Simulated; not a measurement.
One structure, 4 elements: Li2Se, Na2Se, K2Se, Cs2Se

Plane-wave DFT with scalar-relativistic PAW potentials, cutoff 420 eV, Γ-centred meshes chosen by cell and gap, Gaussian smearing with energies taken to zero width. Every cell was relaxed (cell and atoms) in a run of its own, within the symmetry of its start. Functional: PBEsol.

All members share space group Fm-3m and the same sites; only the element on one set of sites changes (Li, Na, K, Cs). Members needn't be the stable form of their composition. Energies over the elements, where given, are against the elements' standard states in the same functional (H₂, N₂, O₂ and halogens uncorrected, Hg as a solid). The first member:

Space group Fm-3m (No. 225). a = 5.945 Å, b = 5.945 Å, c = 5.945 Å, α = 90.00°, β = 90.00°, γ = 90.00°
```json
{"atom": "Li", "site": "8c", "symmetry": "-43m", "x": "0.2500", "y": "0.7500", "z": "0.7500"}
{"atom": "Se", "site": "4a", "symmetry": "m-3m", "x": "0.0000", "y": "0.0000", "z": "0.0000"}
```

```csv
compound,V (Å³/atom),a (Å),gap on mesh (eV),energy over elements (eV/atom)
Li2Se,17.51,5.945,2.82,-1.258
Na2Se,25.88,6.772,2.00,-1.044
Cs2Se,47.46,8.289,1.85,-1.094
```

Q: Predict the member with K.

A: V (Å³/atom) 36.72, a (Å) 7.610, gap on mesh (eV) 2.11, energy over elements (eV/atom) -1.089. Interpolating linearly in period between Na and Cs would give 33.07 Å³/atom (9.9 % too small) and a gap of 1.95 eV, with -1.061 eV/atom over the elements. Over the whole series the volume grows at each step down the group; the gap has no steady trend; binding against the elements is strongest for Li.

Spin-orbit coupling is left out, which matters for the bands of heavy elements.

Timing: 9 timed runs behind this took 1.7 to 49 s of wall time each (median 4 s), on 1 to 4 threads of various Arm Neoverse and Intel Xeon processors (where recorded). Launch command of the longest: `dft run input.yaml --threads 4 --pin off --max-ram 9216MiB --backend cpu --events-out ev --progress --plain --runs-dir out`. Some hosts were shared with other jobs. The program was a development build.
